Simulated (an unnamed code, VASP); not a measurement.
**Two plane-wave programs on SnS**

Contents of INCAR:

```
SYSTEM = SnS
PREC = Accurate
ENCUT = 520
EDIFF = 1E-6
ISMEAR = 0
SIGMA = 0.02
LREAL = .False.
LASPH = .True.
NELM = 100
ALGO = Normal
ISIF = 2
LWAVE = .False.
LCHARG = .False.
NBANDS = 17
```

KPOINTS

```
regular mesh
0
Gamma
  8 8 8
  0 0 0
```

POSCAR

```
SnS
1.0
    0.0000000000      2.8909230000      2.8909230000
    2.8909230000      0.0000000000      2.8909230000
    2.8909230000      2.8909230000      0.0000000000
Sn S
1 1
Direct
    0.5000000000      0.5000000000      0.5000000000
    0.0000000000      0.0000000000      0.0000000000
```

Input for the unnamed code:

```yaml
crystal:
  lattice:
    - [0.0, 2.890923, 2.890923]
    - [2.890923, 0.0, 2.890923]
    - [2.890923, 2.890923, 0.0]
  atoms:
    - { symbol: Sn, position: [0.5, 0.5, 0.5] }
    - { symbol: S, position: [0.0, 0.0, 0.0] }
basis:
  ecutwfc: 420
kpoints:
  mp_grid: { grid: [8, 8, 8] }
hamiltonian:
  xc: lda
scf:
  occupations: { method: gaussian, width: 0.02 }
output:
  forces: true
  stress: true
  eigenvalues: true
  populations: true
```

Alike in both runs: task single point; functional LDA; k mesh 8 × 8 × 8; occupations gaussian, width 0.02 eV; no spin polarisation.

|  | VASP | unnamed code |
| --- | --- | --- |
| version | VASP 6.6.1 | unnamed code |
| potentials or method | VASP PAW LDA potentials, release 64 (Sn_d, S) | scalar-relativistic, plane waves, PAW |
| plane-wave cutoff (eV) | 520 | 420 |
| valence electrons in the cell | 20 | 20 |

VASP gave:

| Quantity | Value |
| --- | --- |
| gap on the k mesh at the Fermi level (eV) | 0.67 |
| least direct gap on the mesh (eV) | 0.74 |
| pressure (GPa) | -2.8 |

Question: Estimate the unnamed code's values.

Answer: gap on the k mesh at the Fermi level (eV): 0.67; least direct gap on the mesh (eV): 0.72; pressure (GPa): -2.9.

Caveats: spin-orbit coupling is left out, which moves the levels of the heavy elements. A k mesh can miss the band edges.

Run times:

|  | unnamed code | VASP |
| --- | --- | --- |
| wall time | 1.9 s | not given |
| run on | 1 thread | 1 core |
| processor | not recorded | Intel Xeon 6975P-C (Granite Rapids) |
| launch command | `dft run input.yaml --threads 1 --pin off --max-ram 1331MiB --backend cpu --events-out ev --progress --plain --runs-dir out` | `mpirun -np 1 vasp_std > vasp.out` |

Each time is that of a single run on a shared host, so it is rough. A time includes anything else that the run computed. The unnamed code was a development build. These times show the scale of the cost.
